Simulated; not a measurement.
# SiO2 (Cristobalite) (P4_12_12): further runs

The runs below take SiO2 (Cristobalite) through relaxation of cell and atoms, single point, with BLYP, PBE.

Everything below comes from runs of the program. Logs are shortened: lines on timing, memory, paths and dates and some standing lists are left out, and cuts for length are marked.

### Step 1. The crystal as given

It takes space group P4_12_12 (No. 92, tetragonal). Conventional cell: a = 4.982 Å, b = 4.982 Å, c = 6.963 Å, α = 90.00°, β = 90.00°, γ = 90.00°. Si (site symmetry 2) is surrounded by 4 O at 1.60 to 1.61 Å. O (site symmetry 1) has 2 Si at 1.60 to 1.61 Å as nearest neighbours.

### Step 2. Relaxation of cell and atoms, BLYP

File input.yaml:

```yaml
crystal:
  lattice:
    - [4.982, 0.0, 0.0]
    - [0.0, 4.982, 0.0]
    - [0.0, 0.0, 6.963]
  atoms:
    - { symbol: Si, position: [0.79897, 0.20103, 0.75] }
    - { symbol: Si, position: [0.70103, 0.70103, 0.5] }
    - { symbol: Si, position: [0.20103, 0.79897, 0.25] }
    - { symbol: Si, position: [0.29897, 0.29897, 0.0] }
    - { symbol: O, position: [0.10347, 0.23989, 0.82187] }
    - { symbol: O, position: [0.26011, 0.60347, 0.07187] }
    - { symbol: O, position: [0.89653, 0.76011, 0.32187] }
    - { symbol: O, position: [0.73989, 0.39653, 0.57187] }
    - { symbol: O, position: [0.60347, 0.26011, 0.92813] }
    - { symbol: O, position: [0.76011, 0.89653, 0.67813] }
    - { symbol: O, position: [0.39653, 0.73989, 0.42813] }
    - { symbol: O, position: [0.23989, 0.10347, 0.17813] }
hamiltonian:
  xc: blyp
  pseudopotentials: { kind: paw }
kpoints:
  mp_grid: { grid: [6, 6, 4] }
scf:
  occupations: { method: fermi_dirac, width: 0.05 }
output:
  forces: true
  stress: true
  eigenvalues: true
  write_density: true
  write_potential: true
  elf: true
  volumetric_format: npy
relax:
  f_tol: 0.01
  max_steps: 40
  cell: { stress_tol: 0.05 }
```

Potentials or basis: built-in PAW.

On the command line:

```sh
> dft run input.yaml --threads 4 --pin off --max-ram 11264MiB --backend cpu --events-out ev --progress --plain --runs-dir out
```

The program printed:

```text
Warning: RAYON_NUM_THREADS=4 ignored (pool sized by the plan → 4); use --threads N
Engine: dft, aarch64-unknown-linux-gnu
Pseudopotentials: kind: paw
Pseudopotential: Si, paw, valence charge 4, recommended cutoff 420 eV (normal), Si.paw
Pseudopotential: O, paw, valence charge 6, recommended cutoff 420 eV (normal), O.paw
Functional definition: BLYP
  parameter beta = 0.0042
  parameter a = 0.04918
  parameter b = 0.132
  parameter c = 0.2533
  parameter d = 0.349
  exchange = b88_x(beta = beta)
  correlation = lyp_c(a = a, b = b, c = c, d = d)
Crystal: 12 atoms, lattice volume = 172.824 Å³
Basis set: ecut = 420 eV, 3387 PW (Γ), exchange–correlation on 72×72×96 points (8 copies of the dense FFT grid, shifted against one another)
Bands: 44, of which v1, the nominal top of the filled ones, is band 32 counted from 1 (31 counted from 0)
Symmetry: 8 space group operations
Space group: P41212 (ITA 92), of the structure as read, at distance tolerance 5.6e-5 Å
k-points: 30 of 144 (time reversal used)
Non-local potential: Si, projectors of the file, l = 0: 2, l = 1: 2, l = 2: 2
Non-local potential: O, projectors of the file, l = 0: 2, l = 1: 2, l = 2: 1
PAW form: soft (Blöchl's): semilocal exchange-correlation on the pseudo side does not see the compensation charge
PAW frozen core: Si, regenerated for the run's functional, and the local potential with it (the file was generated under x = pbe(κ = 0.804, μ = 0.2195149727645171), c = pbe(β = 0.06672455060314922))
PAW frozen core: O, regenerated for the run's functional, and the local potential with it (the file was generated under x = pbe(κ = 0.804, μ = 0.2195149727645171), c = pbe(β = 0.06672455060314922))
PAW one-centre angular grid: Si, 110 points (default); XC on 64 Gauss nodes
PAW one-centre angular grid: O, 110 points (default); XC on 64 Gauss nodes
Initial density: superposition of atomic densities (neutral atoms: chi_scale 0, normalization atom), corrected by the library's trained network
Initial wavefunctions: pseudopotential atomic-orbital guess
Functional: x = b88, c = lyp
SCF iter   1: F=—  HF=-7127.265666 eV  |F-HF|=—  |Δ(HF+E_count)|=         —  Δρ=1.37e-2  dr2=1.85e-1  ethr=1.77e-3  ⟨swp⟩=6.9  Hψ=6913  notcnv=0  defer=48
[... 162 lines left out ...]
  E_vpaw       = -313.190767  (= ΣTr[D̂ρ^β])
  E_aug_tail   = 0.021254  (compensation charges beyond the density's cutoff)
  E_ewald      = -1985.965289
  E_core_change = 0.079827  (= ΣΔE_core)
  E_smearing   = -0.000000  (= −TS)
  E_closure    = -0.000000  (closes the sum)
  Σ components = -7127.431555   (vs F -7127.431555, Δ=0.00e0)
--- Forces (eV/Å), atoms counted from 1 ---
  atom   1  Si    -0.00034811     0.00034811     0.00000000
  atom   2  Si     0.00034811     0.00034811    -0.00000000
  atom   3  Si     0.00034811    -0.00034811     0.00000000
  atom   4  Si    -0.00034811    -0.00034811    -0.00000000
  atom   5  O     -0.00080024     0.00003268     0.00082499
  atom   6  O     -0.00003268    -0.00080024     0.00082499
  atom   7  O      0.00080024    -0.00003268     0.00082499
  atom   8  O      0.00003268     0.00080024     0.00082499
  atom   9  O     -0.00080024    -0.00003268    -0.00082499
  atom  10  O     -0.00003268     0.00080024    -0.00082499
  atom  11  O      0.00080024     0.00003268    -0.00082499
  atom  12  O      0.00003268    -0.00080024    -0.00082499
  max |Σ_I F_I| component: 1.15e-17 eV/Å
--- Stress (GPa, compression-positive) ---
        0.004942       0.000000      -0.000000
        0.000000       0.004942       0.000000
       -0.000000       0.000000       0.014158
  P = ⅓ Tr σ = 0.0080 GPa (0.080 kbar)
--- Band table (eV; the first three rows and the last of 30) ---
  k-point 0: bands = ["-18.3878", "-17.5492", "-17.5492", "-16.4407", "-16.4286", "-16.4276", "-16.4104", "-16.4104", "-8.8034", "-6.6779", "-6.6779", "-4.9242", "-4.8780", "-4.8780", "-4.4249", "-4.3285", "-1.9661", "-1.9661", "-1.9126", "-1.5195", "-1.5081", "-1.2719", "-1.0790", "-1.0433", "-1.0433", "-0.4918", "-0.4918", "-0.1974", "0.1420", "0.6118", "0.6118", "0.7888", "6.2359", "9.3637", "9.3637", "9.5963", "9.5963", "9.8998", "10.1623", "11.3597", "11.3597", "11.7213", "11.7560", "11.7838"]
  k-point 1: bands = ["-18.3297", "-17.8917", "-17.1700", "-16.5416", "-16.4256", "-16.4252", "-16.4132", "-16.4128", "-8.6284", "-7.4543", "-5.9444", "-5.0344", "-4.8370", "-4.7954", "-4.5103", "-4.4185", "-1.9350", "-1.8793", "-1.8695", "-1.4651", "-1.4294", "-1.2506", "-1.2186", "-1.0943", "-1.0767", "-0.8990", "-0.0878", "-0.0433", "0.1997", "0.4598", "0.5499", "0.6782", "6.5466", "8.4194", "9.7037", "9.8511", "9.9810", "10.0579", "10.0874", "11.0001", "11.1208", "11.4151", "11.6120", "12.0052"]
  k-point 2: bands = ["-18.1599", "-18.1599", "-16.8095", "-16.8095", "-16.4193", "-16.4193", "-16.4191", "-16.4191", "-8.1452", "-8.1452", "-5.3744", "-5.3744", "-4.6900", "-4.6900", "-4.6164", "-4.6164", "-1.8734", "-1.8734", "-1.6188", "-1.6188", "-1.2595", "-1.2595", "-1.1819", "-1.1819", "-1.1694", "-1.1694", "0.1720", "0.1720", "0.3415", "0.3415", "0.3950", "0.3950", "7.3622", "7.3622", "9.9818", "9.9818", "10.2405", "10.2405", "10.5332", "10.5332", "10.7224", "10.7224", "11.9041", "11.9041"]
  k-point 29: bands = ["-17.5326", "-17.5326", "-17.5326", "-17.5326", "-16.4547", "-16.4547", "-16.4547", "-16.4547", "-6.6864", "-6.6864", "-6.6864", "-6.6864", "-4.3661", "-4.3661", "-4.3661", "-4.3661", "-2.0484", "-2.0484", "-2.0484", "-2.0484", "-1.3262", "-1.3262", "-1.3262", "-1.3262", "-0.5312", "-0.5312", "-0.5312", "-0.5312", "0.1174", "0.1174", "0.1174", "0.1174", "9.7280", "9.7280", "9.7280", "9.7280", "10.1341", "10.1341", "10.1341", "10.1341", "11.1413", "11.1413", "11.1413", "11.1413"]
--- Relaxed structure (9 steps of the walk, 9 accepted, 3 SCFs on fresh bases) ---
  F+E_penalty+E_count = -7127.43155519 eV   max|allowed force component| = 8.250e-4 eV/Å   (the final SCF, on the basis selected at the relaxed cell)
  cell:  # Å, volume = 192.2881 Å³
    - [5.156014090321213, 3.1006215899525286e-33, -1.0193721937979922e-17]
    - [2.411594569963078e-33, 5.156014090321213, -1.8381299465575018e-33]
    - [-1.42470666106291e-17, -2.5690266298533716e-33, 7.233097101598742]
  atoms:
    - { symbol: Si, position: [0.7858205927730367, 0.21417940722696344, 0.7500000000000001] }
    - { symbol: Si, position: [0.7141794072269635, 0.7141794072269635, 0.5] }
    - { symbol: Si, position: [0.21417940722696344, 0.7858205927730367, 0.25] }
    - { symbol: Si, position: [0.2858205927730367, 0.2858205927730367, 2.1442147531224443e-19] }
    - { symbol: O, position: [0.0764249599538213, 0.24403126596089544, 0.8346349487143686] }
    - { symbol: O, position: [0.25596873403910464, 0.5764249599538213, 0.08463494871436832] }
    - { symbol: O, position: [0.9235750400461789, 0.7559687340391048, 0.33463494871436833] }
    - { symbol: O, position: [0.7440312659608954, 0.4235750400461788, 0.5846349487143685] }
    - { symbol: O, position: [0.5764249599538213, 0.25596873403910464, 0.9153650512856317] }
    - { symbol: O, position: [0.7559687340391048, 0.9235750400461789, 0.6653650512856316] }
    - { symbol: O, position: [0.4235750400461788, 0.7440312659608954, 0.4153650512856318] }
    - { symbol: O, position: [0.24403126596089544, 0.0764249599538213, 0.16536505128563167] }
```

rho_z.tsv:

```text
# z_ang	rho[e/angstrom^3]
# format = dft-planar-average/11
# lattice	5.156014090	0.000000000	-0.000000000
# lattice	0.000000000	5.156014090	-0.000000000
# lattice	-0.000000000	-0.000000000	7.233097102
# sites	12
# site	14	4.051702049	1.104312042	5.424822826
# site	14	3.682319087	3.682319087	3.616548551
# site	14	1.104312042	4.051702049	1.808274275
# site	14	1.473695004	1.473695004	-0.000000000
# site	8	0.394048170	1.258228646	6.036995628
# site	8	1.319778399	2.972055216	0.612172802
# site	8	4.761965920	3.897785445	2.420447078
# site	8	3.836235691	2.183958875	4.228721353
# site	8	2.972055216	1.319778399	6.620924299
# site	8	3.897785445	4.761965920	4.812650024
# site	8	2.183958875	3.836235691	3.004375749
# site	8	1.258228646	0.394048170	1.196101473
0.000000	1.995735e-1
0.144662	2.213042e-1
0.289324	2.765528e-1
0.433986	3.409171e-1
0.578648	3.915107e-1
0.723310	4.228628e-1
[... 42 lines left out ...]
6.943773	2.765528e-1
7.088435	2.213042e-1
```

v_z.tsv:

```text
# z_ang	v_es[eV]	v_tot[eV]
# format = dft-planar-average/11
# xc	blyp
# density_cutoff_ev	1680
# datasets	Si=:simpson_from_first_knot:soft:shift=-793908	O=:simpson_from_first_knot:soft:shift=-70409
# lattice	5.156014090	0.000000000	-0.000000000
# lattice	0.000000000	5.156014090	-0.000000000
# lattice	-0.000000000	-0.000000000	7.233097102
# sites	12
# site	14	4.051702049	1.104312042	5.424822826
# site	14	3.682319087	3.682319087	3.616548551
# site	14	1.104312042	4.051702049	1.808274275
# site	14	1.473695004	1.473695004	-0.000000000
# site	8	0.394048170	1.258228646	6.036995628
# site	8	1.319778399	2.972055216	0.612172802
# site	8	4.761965920	3.897785445	2.420447078
# site	8	3.836235691	2.183958875	4.228721353
# site	8	2.972055216	1.319778399	6.620924299
# site	8	3.897785445	4.761965920	4.812650024
# site	8	2.183958875	3.836235691	3.004375749
# site	8	1.258228646	0.394048170	1.196101473
0.000000	1.319465e0	-6.004417e0
0.144662	1.225185e0	-6.158864e0
0.289324	1.162042e0	-6.283564e0
0.433986	1.360740e0	-6.131237e0
0.578648	1.572165e0	-5.992036e0
0.723310	1.684975e0	-5.987508e0
[... 42 lines left out ...]
6.943773	1.162042e0	-6.283564e0
7.088435	1.225185e0	-6.158864e0
```

Run time: 74 s. Hardware: 4 threads of Arm Neoverse V2, shared host; peak memory 0.56 GiB.

Results:

* Free energy: -7127.4316 eV
* Relaxed volume: 16.02 Å³/atom
* Relaxed cell: a = 5.156 Å, b = 5.156 Å, c = 7.233 Å, α = 90.00°, β = 90.00°, γ = 90.00°
* Space group after relaxing (to 0.05 Å): P4_12_12 (No. 92)
* Energy gained by relaxing: 18.7 meV/atom
* Ionic steps: 12
* Pressure after relaxing: 0.0 GPa
* Band gap on the k mesh: 5.45 eV, direct

The path:
| step | energy change (eV) | largest force (eV/Å) | volume (Å³) |
| --- | --- | --- | --- |
| 1 | 0.0000 | 0.4066 | 172.82 |
| 2 | -0.1123 | 0.1817 | 177.29 |
| 3 | -0.1419 | 0.0576 | 182.43 |
| 4 | -0.1403 | 0.0259 | 184.38 |
| 5 | -0.1374 | 0.0061 | 185.35 |
| 6 | -0.2092 | 0.0063 | 185.35 |
| 7 | -0.2029 | 0.0133 | 189.68 |
| 8 | -0.1982 | 0.0073 | 190.96 |
| 9 | -0.1961 | 0.0010 | 191.48 |
| 10 | -0.2239 | 0.0011 | 191.48 |
| 11 | -0.2212 | 0.0012 | 192.29 |
| 12 | -0.2241 | 0.0011 | 192.29 |

Final structure:
```
CELL_PARAMETERS angstrom
5.15601 0.00000 0.00000
0.00000 5.15601 0.00000
0.00000 0.00000 7.23310
ATOMIC_POSITIONS crystal
Si 0.78582 0.21418 0.75000
Si 0.71418 0.71418 0.50000
Si 0.21418 0.78582 0.25000
Si 0.28582 0.28582 0.00000
O 0.07642 0.24403 0.83463
O 0.25597 0.57642 0.08463
O 0.92358 0.75597 0.33463
O 0.74403 0.42358 0.58463
O 0.57642 0.25597 0.91537
O 0.75597 0.92358 0.66537
O 0.42358 0.74403 0.41537
O 0.24403 0.07642 0.16537
```

Caveat: the plane-wave basis is chosen anew once the cell has moved, so the energies of steps on either side of that aren't comparable; the pressure holds a Pulay correction of +0.6 GPa for the finite cutoff; the volume moved by +11 % from the deposited cell, more than functionals usually miss; the PAW data sets come from PBE, with cores solved anew for the run's functional, which leaves a small shift of forces and pressure.

### Step 3. Single point, PBE

Changes to input.yaml since step 2:

```diff
@@ -19,3 +19,3 @@
 hamiltonian:
-  xc: blyp
+  xc: pbe
   pseudopotentials: { kind: paw }
@@ -25,2 +25,4 @@
   occupations: { method: fermi_dirac, width: 0.05 }
+basis:
+  ecutwfc: "800 eV"
 output:
@@ -29,9 +31 @@
   eigenvalues: true
-  write_density: true
-  write_potential: true
-  elf: true
-  volumetric_format: npy
-relax:
-  f_tol: 0.01
-  max_steps: 40
-  cell: { stress_tol: 0.05 }
```

Potentials or basis: built-in PAW.

On the command line:

```sh
> dft run input.yaml --threads 4 --pin off --max-ram 11264MiB --backend cpu --events-out ev --progress --plain --runs-dir out
```

The program printed:

```text
Warning: RAYON_NUM_THREADS=4 ignored (pool sized by the plan → 4); use --threads N
Engine: dft, aarch64-unknown-linux-gnu
Pseudopotentials: kind: paw
Pseudopotential: Si, paw, valence charge 4, recommended cutoff 420 eV (normal), Si.paw
Pseudopotential: O, paw, valence charge 6, recommended cutoff 420 eV (normal), O.paw
Functional definition: PBE
  parameter kappa = 0.804
  parameter beta = 0.06672455060314922
  exchange = pbe_x(kappa = kappa, mu = beta*pi^2/3)
[... 44 lines left out ...]
  E_closure    = 0.000000  (closes the sum)
  Σ components = -7096.300563   (vs F -7096.300563, Δ=0.00e0)
--- Forces (eV/Å), atoms counted from 1 ---
  atom   1  Si     0.09937782    -0.09937782    -0.00000000
  atom   2  Si    -0.09937782    -0.09937782     0.00000000
  atom   3  Si    -0.09937782     0.09937782     0.00000000
  atom   4  Si     0.09937782     0.09937782     0.00000000
  atom   5  O      0.09393902    -0.07900444    -0.39012616
  atom   6  O      0.07900444     0.09393902    -0.39012616
  atom   7  O     -0.09393902     0.07900444    -0.39012616
  atom   8  O     -0.07900444    -0.09393902    -0.39012616
  atom   9  O      0.09393902     0.07900444     0.39012616
  atom  10  O      0.07900444    -0.09393902     0.39012616
  atom  11  O     -0.09393902    -0.07900444     0.39012616
  atom  12  O     -0.07900444     0.09393902     0.39012616
  max |Σ_I F_I| component: 1.11e-16 eV/Å
--- Stress (GPa, compression-positive) ---
        6.075744       0.000000      -0.000000
        0.000000       6.075744      -0.000000
       -0.000000      -0.000000       6.723766
  P = ⅓ Tr σ = 6.2918 GPa (62.918 kbar)
--- Band table (eV; the first three rows and the last of 30) ---
  k-point 0: bands = ["-18.1384", "-17.2319", "-17.2319", "-16.0559", "-16.0046", "-16.0010", "-15.9884", "-15.9884", "-8.1923", "-6.0681", "-6.0681", "-4.4683", "-4.3448", "-4.3448", "-3.8524", "-3.6862", "-1.6284", "-1.6096", "-1.6096", "-1.0545", "-0.9669", "-0.6957", "-0.4763", "-0.4328", "-0.4328", "0.0351", "0.0351", "0.1483", "0.6889", "1.0760", "1.0760", "1.3479", "7.1093", "10.2290", "10.2290", "10.6378", "10.6378", "11.0587", "11.3786", "12.5373", "12.5373"]
  k-point 1: bands = ["-18.0750", "-17.5999", "-16.8273", "-16.1620", "-16.0027", "-15.9985", "-15.9922", "-15.9888", "-8.0145", "-6.8335", "-5.3669", "-4.5600", "-4.3172", "-4.2359", "-3.9559", "-3.7903", "-1.5819", "-1.5716", "-1.4854", "-0.9999", "-0.8970", "-0.6726", "-0.6296", "-0.5162", "-0.4721", "-0.3454", "0.2739", "0.4814", "0.7347", "0.8846", "1.0440", "1.2333", "7.4540", "9.4523", "10.4492", "10.7865", "11.0563", "11.1102", "11.2105", "12.2314", "12.3038"]
  k-point 2: bands = ["-17.8901", "-17.8901", "-16.4450", "-16.4450", "-15.9979", "-15.9979", "-15.9932", "-15.9932", "-7.5257", "-7.5257", "-4.8500", "-4.8500", "-4.1623", "-4.1623", "-4.0221", "-4.0221", "-1.5304", "-1.5304", "-1.1825", "-1.1825", "-0.7436", "-0.7436", "-0.5826", "-0.5826", "-0.5818", "-0.5818", "0.5588", "0.5588", "0.8364", "0.8364", "0.9548", "0.9548", "8.3435", "8.3435", "10.8709", "10.8709", "11.0478", "11.0478", "11.7929", "11.7929", "11.9879"]
  k-point 29: bands = ["-17.1946", "-17.1946", "-17.1946", "-17.1946", "-16.0666", "-16.0666", "-16.0666", "-16.0666", "-6.0858", "-6.0858", "-6.0858", "-6.0858", "-3.7350", "-3.7350", "-3.7350", "-3.7350", "-1.6481", "-1.6481", "-1.6481", "-1.6481", "-0.9028", "-0.9028", "-0.9028", "-0.9028", "-0.0052", "-0.0052", "-0.0052", "-0.0052", "0.7138", "0.7138", "0.7138", "0.7138", "10.6402", "10.6402", "10.6402", "10.6403", "11.2291", "11.2291", "11.2291", "11.2291", "11.8293"]
```

It took 9.3 s on 4 threads of Arm Neoverse V2, shared host; peak memory 0.98 GiB.

Results:

```
Free energy            : -7096.3006 eV
Pressure               : 6.3 GPa
Largest force          : 0.409 eV/Å
Band gap on the k mesh : 5.76 eV, direct
```

Forces on the atoms (eV/Å):
```
Si   0.099 -0.099  0.000
Si  -0.099 -0.099  0.000
Si  -0.099  0.099  0.000
Si   0.099  0.099  0.000
O    0.094 -0.079 -0.390
O    0.079  0.094 -0.390
O   -0.094  0.079 -0.390
O   -0.079 -0.094 -0.390
O    0.094  0.079  0.390
O    0.079 -0.094  0.390
O   -0.094 -0.079  0.390
O   -0.079  0.094  0.390
```

Caveat: the cell was measured hot, at 340 K.
